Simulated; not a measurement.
# Band structure of TiFe

```
CELL_PARAMETERS angstrom
2.97600 0.00000 0.00000
0.00000 2.97600 0.00000
0.00000 0.00000 2.97600
ATOMIC_POSITIONS crystal
Ti 0.50000 0.50000 0.50000
Fe 0.00000 0.00000 0.00000
```

Atom numbers follow the list: Ti1, Fe2.

The cell comes from COD entry 1522778, which wasn't checked; take it as a given geometry.

These are results of an electronic-structure code, DFT, PBE, all-electron LAPW, scalar-relativistic, not measurements.

Numerical set-up: a Γ-centred 11×11×11 k mesh, Fermi–Dirac smearing of 0.05 eV, basis error target 1 meV/atom, spin-polarised from start moments Fe2 3 μB (the moments died away, and the run ended non-magnetic).

Points in fractions of the reciprocal vectors of this cell: Γ (0, 0, 0), X (0, 0.5, 0), M (0.5, 0.5, 0), R (0.5, 0.5, 0.5). The path runs Γ–X–M–Γ–R–X–R–M. Energies are in eV from the Fermi level; (×n) counts levels within 4 meV of each other, which need not be degenerate by symmetry.

Problem. Metal or insulator at this level of theory?

Solution. No gap opens: metallic or semimetallic.

Problem. Tabulate bands 12 to 17, counted from the lowest band of the run, along the path.

Solution. 
```csv
k (1/Å),point,band 12,band 13,band 14,band 15,band 16,band 17
0.00,Γ,-0.93,-0.93,-0.93,1.31,1.31,3.15
0.15,,-0.94,-0.94,-0.91,1.25,1.33,3.00
0.30,,-0.96,-0.96,-0.84,1.07,1.39,2.62
0.45,,-0.98,-0.98,-0.74,0.78,1.45,2.14
0.60,,-1.00,-1.00,-0.63,0.41,1.44,1.66
0.75,,-1.00,-1.00,-0.51,0.00,1.27,1.27
0.90,,-1.00,-1.00,-0.43,-0.39,1.01,1.01
1.06,X,-0.99,-0.99,-0.57,-0.39,0.89,0.92
1.21,,-1.15,-1.06,-0.57,-0.30,0.68,1.13
1.36,,-1.25,-1.22,-0.93,0.15,0.54,1.48
1.51,,-1.45,-1.30,-1.07,0.46,0.63,1.70
1.66,,-1.61,-1.38,-0.61,0.43,1.09,1.78
1.81,,-1.84,-0.82,0.04,0.42,1.46,1.65
1.96,,-1.99,-0.21,0.44,0.68,1.30,1.68
2.11,M,-2.04,0.12,0.52,0.99,0.99,1.73
2.32,,-1.90,-0.40,0.04,0.92,1.24,1.65
2.54,,-1.54,-1.22,-0.81,0.83,1.37,1.40
2.75,,-1.61,-1.23,-1.03,0.86,1.11,1.41
2.96,,-1.37,-1.17,-0.66,1.01,1.30,1.37
3.18,,-1.14,-1.02,-0.67,1.09,1.34,2.10
3.39,,-0.98,-0.95,-0.85,1.24,1.32,2.82
3.60,Γ,-0.93,-0.93,-0.93,1.31,1.31,3.15
3.87,,-1.00,-1.00,-0.79,1.27,1.27,2.55
4.13,,-1.21,-1.21,-0.67,1.22,1.22,1.61
4.39,,-1.55,-1.55,-1.33,1.28,1.28,1.89
4.65,,-2.02,-1.87,-1.87,1.07,1.07,2.14
4.91,,-2.08,-1.76,-1.76,0.61,0.61,2.69
5.17,,-1.80,-1.74,-1.74,0.28,0.28,3.24
5.43,R,-1.81,-1.81,-1.81,0.16,0.16,3.46
5.65,,-1.87,-1.77,-1.60,0.19,0.27,3.24
5.86,,-1.99,-1.74,-1.32,0.28,0.52,2.70
6.07,,-2.00,-1.67,-1.15,0.40,0.77,2.01
6.29,,-1.88,-1.50,-1.10,0.52,0.93,1.27
6.50,,-1.66,-1.17,-1.08,0.54,0.63,0.97
6.71,,-1.31,-1.02,-0.71,-0.13,0.72,0.94
6.93,X,-0.99,-0.99,-0.57,-0.39,0.89,0.92
8.42,R,-1.81,-1.81,-1.81,0.16,0.16,3.46
8.57,,-1.99,-1.66,-1.66,0.16,0.23,3.32
8.72,,-2.15,-1.35,-1.35,0.15,0.36,2.96
8.87,,-2.16,-0.93,-0.93,0.15,0.46,2.55
9.02,,-2.13,-0.41,-0.41,0.14,0.51,2.20
9.17,,-2.08,0.13,0.16,0.16,0.52,1.94
9.32,,-2.05,0.12,0.52,0.71,0.71,1.78
9.47,M,-2.04,0.12,0.52,0.99,0.99,1.73
```

The run behind this (2 atoms in its input) needed 48 s of wall time on one thread of Arm Neoverse V1, with a peak memory of 0.46 GiB. Launch command: `dft run input.yaml --threads 1 --pin off --max-ram 3072MiB --backend cpu --events-out ev --progress --plain --runs-dir out`. The host was shared, and the program was a development build.
